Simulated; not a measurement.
Could CuPd exist in this structure?

Plane-wave DFT with scalar-relativistic PAW potentials. The crystal relaxes under PBE to Pm-3m with a = 3.015 Å, 13.70 Å³/atom. No spin polarisation.

Space group Pm-3m (No. 221). a = 3.015 Å, b = 3.015 Å, c = 3.015 Å, α = 90.00°, β = 90.00°, γ = 90.00°
```csv
atom,site,symmetry,x,y,z
Cu,1a,m-3m,0.0000,0.0000,0.0000
Pd,1b,m-3m,0.5000,0.5000,0.5000
```

Question: Test it against the elements, against displacements at the zone centre and against strain.

Answer:
- Energy over the elements: -0.115 eV/atom (PBE, standard states in the same functional, gases uncorrected)
- Optical modes at Γ: all 3 real, at 232 cm⁻¹ (LDA, no gap at this level, so no LO-TO term)
- Least eigenvalue of the elastic tensor: 32 GPa (LDA, smearing 0.15 eV on a cell relaxed with it; where the run has no gap this value hangs on mesh and smearing)

It passes all three tests. So it is a local minimum against everything tried and bound against the elements. Modes at other wave vectors, other structures and decomposition into other compounds weren't tested here. The modes and the tensor belong to cells relaxed at their own level (12.58 Å³/atom for the tensor), not to the cell shown; modes and shear constants soften as a cell grows, so the larger cell shown may fail a test that the smaller one passes.

Timing: 7 timed runs behind this needed 0.62 to 79 s of wall time each (median 5.4 s), on 1 to 4 threads of Arm Neoverse N1 or Arm Neoverse V1 (where recorded). Of these: PBE cell relaxation (2 atoms), 27 s on one thread; LDA phonon run, 44 s on one thread; LDA elastic-constant run (2 atoms), 79 s on one thread. The times give a sense of scale, and aren't a controlled comparison. Some hosts were shared, and the program was a development build.
